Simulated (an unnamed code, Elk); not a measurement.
Changing the Hamiltonian for RbCl

```
Rb Cl
1.0
     3.74200    0.00000    0.00000
     0.00000    3.74200    0.00000
     0.00000    0.00000    3.74200
Rb Cl
1 1
Direct
  0.00000 0.00000 0.00000
  0.50000 0.50000 0.50000
```

Atom numbers follow the list: Rb1, Cl2.

The cell comes from COD entry 1011313, which wasn't checked; take it as a given geometry.

Level of theory: DFT, PBE, all-electron APW+lo, Dirac cores, scalar-relativistic bands in Elk 11.2.3 with local patches.

Sampling and basis: a Γ-centred 6×6×6 k mesh, Fermi–Dirac smearing of 0.0272 eV, R·Kmax = 8 on the mean sphere radius, lmax = 10, no spin polarisation; local orbitals for empty d or f shells were added to the species files; the unnamed code's LAPW agrees with Elk's plain run of this crystal within 0.15 eV in the gap (where the two part, Elk's levels and gaps are left out).

Sphere radii are held at Rb 2.60, Cl 2.20 bohr in all runs.

```tsv
run	gap on the k mesh (eV)	sphere charge Rb1 (e)	sphere charge Cl2 (e)
base (PBE)	5.77	35.436	15.714
spin-orbit coupling on	5.77	35.435	15.714
TB-mBJ exchange potential	7.76	35.505	15.886
TB-mBJ exchange potential and spin-orbit coupling	7.75	35.505	15.886
```

TB-mBJ is a potential without an energy functional, made for band gaps.

Wall-clock times with 2 atoms in the input: unnamed code, 7.9 s, on one thread of Arm Neoverse N1 or Arm Neoverse V1 (where recorded). The times give a sense of scale. Some hosts were shared, so the times are rough. The unnamed code was a development build.
